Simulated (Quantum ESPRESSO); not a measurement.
The system is HfPbO3.

```
CELL_PARAMETERS angstrom
4.15548 0.00000 0.00000
0.00000 4.15548 0.00000
0.00000 0.00000 4.15548
ATOMIC_POSITIONS crystal
Pb 0.00000 0.00000 0.00000
Hf 0.50000 0.50000 0.50000
O 0.50000 0.50000 0.00000
O 0.50000 0.00000 0.50000
O 0.00000 0.50000 0.50000
```

The cell comes from a database or a generator and needn't be the stable form of this composition.

Base run:

```yaml
Program: Quantum ESPRESSO 7.5
Functional: PBEsol
Potentials_or_basis: GBRV 1.5 PBEsol
Cutoff: 612 eV
Density_cutoff: 4898 eV
k_mesh: 7 × 7 × 7
Occupations: fermi-dirac, width 0.05 eV
Spin: no spin polarisation
Hubbard_terms: Hf d U = 6 eV
```

Its results: band gap on the k mesh 2.53 eV, indirect (least direct gap 2.70 eV); pressure -1.0 GPa.

Problem. The run is repeated on the same cell with these changes: hubbard terms from Hf d U = 6 eV to Hf d U = 1 eV. What comes out?

Solution. Band gap on the k mesh 2.60 eV, indirect (least direct gap 2.75 eV); pressure -4.7 GPa.

Caveats: spin-orbit coupling is left out, which as a rule narrows the gap of such compounds by several tenths of an eV; an odd mesh through Γ misses points on the zone boundary, where band edges often lie.

Not every run made on this cell is shown here.

Run times: of two timed runs behind this (PBEsol+U single point; inputs of 5 atoms), the shorter took 36 s of wall time and the longer 39 s, on 2 MPI ranks of AMD EPYC 7R43 (Zen 3). Launch command: `OMP_NUM_THREADS=1 mpirun -n 2 pw.x -nk 2 -in pw.in > pw.out`. The hosts were shared with other jobs.
